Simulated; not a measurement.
# AlAs: equation of state with PBE0

The system is AlAs.

```
As Al
1.0
     0.00000    2.64846    2.64846
     2.64846    0.00000    2.64846
     2.64846    2.64846    0.00000
As Al
1 1
Direct
  0.00000 0.00000 0.00000
  0.50000 0.50000 0.50000
```

Measurements of this composition are mostly on another form, of space group No. 216.

```
Program             : unnamed code
Task                : equation of state
Functional          : PBE0
Potentials or basis : built-in PAW
Cutoff              : 420 eV
Density cutoff      : 1680 eV
k mesh              : 4 × 4 × 4
Occupations         : fermi-dirac, width 0.05 eV
Spin                : no spin polarisation
```

| Property | Result |
| --- | --- |
| Equilibrium volume | 18.06 Å³/atom |
| Bulk modulus | 97 GPa |
| Pressure derivative of the bulk modulus | 4.3 |

Energy against volume, from the lowest point:
```csv
volume (Å³/atom),energy (meV/atom)
17.462,6.08
17.834,0.59
18.206,0.00
18.577,3.87
18.949,11.69
19.320,23.08
19.692,37.68
```

All runs of the series together: 33 s on 2 threads of Arm Neoverse V2 (shared host).

Caveat: the k mesh is coarse (spacing up to 0.51 Å⁻¹), so the values aren't converged, least of all with exact exchange; the PAW data sets were made with another functional, which shifts forces and pressure a little.
